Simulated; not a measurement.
Starting structure of a cell relaxation (symmetry kept):

```cif
data_structure
_symmetry_space_group_name_H-M 'Fd-3m:1'
_symmetry_Int_Tables_number 227
_cell_length_a 6.7860
_cell_length_b 6.7860
_cell_length_c 6.7860
_cell_angle_alpha 90.000
_cell_angle_beta 90.000
_cell_angle_gamma 90.000
_cell_volume 312.49
loop_
_atom_site_label
_atom_site_type_symbol
_atom_site_symmetry_multiplicity
_atom_site_Wyckoff_symbol
_atom_site_fract_x
_atom_site_fract_y
_atom_site_fract_z
_atom_site_occupancy
Li1 Li 8 b 0.00000 0.00000 0.50000 1
In1 In 8 a 0.50000 0.00000 0.50000 1
```

These are results of DFT r2SCAN, scalar-relativistic, plane waves, PAW, not measurements.

Settings: cutoff 500 eV, Γ-centred mesh 12×12×12 on the computed 4-atom cell, Gaussian smearing of 0.10 eV; no spin polarisation.

Problem. What does it relax to?

Solution. The volume increases by 0.36 Å³/atom to 19.89 Å³/atom, and the energy falls by 0.8 meV/atom. Final structure:
Space group Fd-3m:1 (No. 227). a = 6.828 Å, b = 6.828 Å, c = 6.828 Å, α = 90.00°, β = 90.00°, γ = 90.00°
| atom | site | symmetry | x | y | z |
| --- | --- | --- | --- | --- | --- |
| Li | 8b | -43m | 0.0000 | 0.0000 | 0.5000 |
| In | 8a | -43m | 0.5000 | 0.0000 | 0.5000 |

Course of the relaxation (steps run on the plane waves of an earlier cell, and the basis is chosen afresh near the end, so energy and pressure can step there; trial steps that raised the energy were taken back; energies are free energies):

```json
{"step": "1", "E − E_final (meV/atom)": "0.8", "P (GPa)": "0.74", "V (Å³/atom)": "19.53"}
{"step": "2", "E − E_final (meV/atom)": "0.2", "P (GPa)": "-0.32", "V (Å³/atom)": "20.06"}
{"step": "3", "E − E_final (meV/atom)": "0.0", "P (GPa)": "-0.01", "V (Å³/atom)": "19.89"}
{"step": "4", "E − E_final (meV/atom)": "0.0", "P (GPa)": "-0.01", "V (Å³/atom)": "19.89"}
```

Timing: a run of the r2SCAN cell relaxation behind this (4 atoms in its input) took 63 s (wall time) on one thread of Arm Neoverse V1. Launch command: `dft run input.yaml --threads 1 --pin off --max-ram 2560MiB --backend cpu --events-out ev --progress --plain --runs-dir out`. The host was shared, and the program was a development build.
